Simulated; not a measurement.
TiAu under changes of volume

One of the cells (17.228 Å³/atom); the others are scaled copies at fixed shape and fractional positions:

```
Au Ti
1.0
     3.25400    0.00000    0.00000
     0.00000    3.25400    0.00000
     0.00000    0.00000    3.25400
Au Ti
1 1
Direct
  0.00000 0.00000 0.00000
  0.50000 0.50000 0.50000
```

Measurements of this composition are mostly on another form, of space group No. 51.

```yaml
Program: an electronic-structure code
Functional: LDA
Potentials_or_basis: all-electron LAPW, scalar-relativistic
Cutoff: 244 eV (chosen from the basis error)
Basis_error_allowed: 0.001 eV/atom
k_mesh: 8 × 8 × 8
Occupations: fermi-dirac, width 0.05 eV
Spin: no spin polarisation
```

```tsv
volume (Å³/atom)	energy over the lowest point (meV/atom)	pressure (GPa)
16.194	0.00	0.1
16.538	3.90	-3.4
16.883	14.77	-6.5
17.228	?	?
17.572	54.34	-11.6
17.917	81.67	-13.7
18.261	113.25	-15.5
```

What does the run at 17.228 Å³/atom give?

Energy over the lowest point 31.83 meV/atom; pressure -9.2 GPa.

Worked out: A Birch-Murnaghan fit of order 3 (a polynomial in V^(-2/3)) to the other rows has its minimum at 16.19 Å³/atom, just outside them, with B0 = V·E''(V) = 172 GPa and B' = 4.7. It gives 31.85 meV/atom at 17.228 Å³/atom, against the run's 31.83, and -dE/dV = -9.2 GPa, against -9.2.

Energies are extrapolated to zero smearing.

Cost: 7 timed runs behind this (LDA single point; inputs of 2 atoms) took 26 to 31 s of wall time each (median 28 s), on one thread of Intel Xeon at 2.5 GHz (Skylake/Cascade Lake). Launch command: `dft run input.yaml --threads 1 --pin off --max-ram 3072MiB --backend cpu --events-out ev --progress --plain --runs-dir out`. The hosts were shared with other jobs. The program was a development build.
